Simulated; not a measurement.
## KYP2O7: Electrostatic potentials at the O nuclei

Cell: a computed structure from the Materials Project (it need not be an observed phase), taken as it stands.

Space group Cmcm (No. 63); a = 5.7268, b = 9.1883, c = 12.1371 Å.

| site | Wyckoff | site symmetry | x | y | z |
| --- | --- | --- | --- | --- | --- |
| K | 4c | m2m | 0.5000 | 0.8040 | 0.2500 |
| Y | 4a | 2/m.. | 0.0000 | 0.0000 | 0.0000 |
| P | 8f | m.. | 0.5000 | 0.1431 | 0.3708 |
| O9 | 16h | 1 | 0.2805 | 0.9482 | 0.6243 |
| O10 | 8f | m.. | 0.5000 | 0.7302 | 0.5514 |
| O18 | 4c | m2m | 0.5000 | 0.7803 | 0.7500 |

One atom of each set is listed; the run and its k-mesh use a cell of 22 atoms with edges of 5.41, 5.41, 12.14 Å.

Level of theory: DFT, r2SCAN, plane waves and PAW, scalar-relativistic, 500 eV cutoff, Γ-centred 5×5×2 k-points, Fermi–Dirac smearing 0.02 eV.

The potential at a nucleus is that of all electrons and the other nuclei. A higher potential binds the core electrons more strongly, so differences between sites of one element are the initial-state part of core-level shifts.

(1) Rank the O sites by the potential at the nucleus, lowest first, and give each against the lowest.
A. O9: 1 P at 1.51 Å, 1 Y at 2.25 Å, angle 137°; also 2 K at 3.02–3.21 Å
B. O18: 2 P at 1.63 Å, angle 129°; also 2 K at 2.97 Å
C. O10: 1 P at 1.50 Å, 1 Y at 2.21 Å, angle 157°

Results:

(1) C (0.00 V), A (0.11 V), B (1.55 V).

The largest force is 0.3 eV/Å, so the atoms aren't at the calculated equilibrium and relaxing them would move these values.

The run behind this (22 atoms in its input) took 49 s on one thread of Intel Xeon 6975P-C (Granite Rapids). The command was `dft run input.yaml --threads 1 --pin off --max-ram 2560MiB --backend cpu --events-out ev --progress --plain --runs-dir out`. The host was shared with other jobs. The program was a development build.
